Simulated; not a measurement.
# How much does the functional matter for the cell of Ti2CS?

The starting cell is an entry of the Crystallography Open Database (1963):

```
Ti C S
1.0
     3.21000    0.00000    0.00000
    -1.60500    2.77994    0.00000
     0.00000    0.00000   11.20000
Ti C S
4 2 2
Cartesian
  0.0000 1.8533 1.1088
  1.6050 0.9266 6.7088
  0.0000 1.8533 4.4912
  1.6050 0.9266 10.0912
  0.0000 0.0000 0.0000
  0.0000 0.0000 5.6000
  1.6050 0.9266 2.8000
  0.0000 1.8533 8.4000
```

Atoms and cell were relaxed at zero pressure with plane-wave PAW DFT (one set of PAW datasets, made under PBE, for all functionals; 420 eV, r2SCAN 500 eV; 11×11×3 Γ-centred mesh, fermi-dirac occupations of width 0.100 eV; no spin polarisation, no spin-orbit coupling, no dispersion correction), keeping the symmetry (P6_3/mmc, No. 194).

Problem. What cells and energies do LDA, PBEsol, PBE, r2SCAN give?

Solution. The relaxed conventional cells:

| functional | a (Å) | c (Å) | volume (Å³/atom) | formation energy (eV/atom) |
| --- | --- | --- | --- | --- |
| LDA | 3.142 | 11.049 | 11.81 | -1.447 |
| PBEsol | 3.167 | 11.139 | 12.09 | -1.391 |
| PBE | 3.204 | 11.256 | 12.51 | -1.272 |
| r2SCAN | 3.204 | 11.221 | 12.47 | -1.432 |
| the entry | 3.210 | 11.200 | 12.49 | – |

LDA gives the smallest volume and PBE the largest, 5.9 % more, the usual order, since LDA overbinds and PBE's gradient terms loosen the lattice. Against the entry's volume: LDA -5.5 %, PBEsol -3.2 %, PBE +0.1 %, r2SCAN -0.2 %. No verdict is drawn from this: the entry is old or was flagged in a check, so the entry may be off as well as the functionals. The formation energies span 0.18 eV an atom, lowest under LDA.

Caveats: each relaxation keeps the start's symmetry, so a distorted cell may lie lower; computed cells are at 0 K with fixed nuclei, while the entry holds thermal expansion, often some tenths of a per cent in volume and more in soft crystals; formation energies are at zero smearing against the elements' usual phases under the same functional, gases as free molecules, uncorrected.

Timing: 5 timed runs behind this (inputs of 8 atoms) needed 19 to 43 s of wall time each (median 28 s), on 2 threads of AMD EPYC 9R45 (Zen 5) or Arm Neoverse V1. Launch command: `dft run input.yaml --threads 2 --pin off --max-ram 5632MiB --backend cpu --events-out ev --progress --plain --runs-dir out`. The hosts were shared, so the times are rough. The program was a development build.
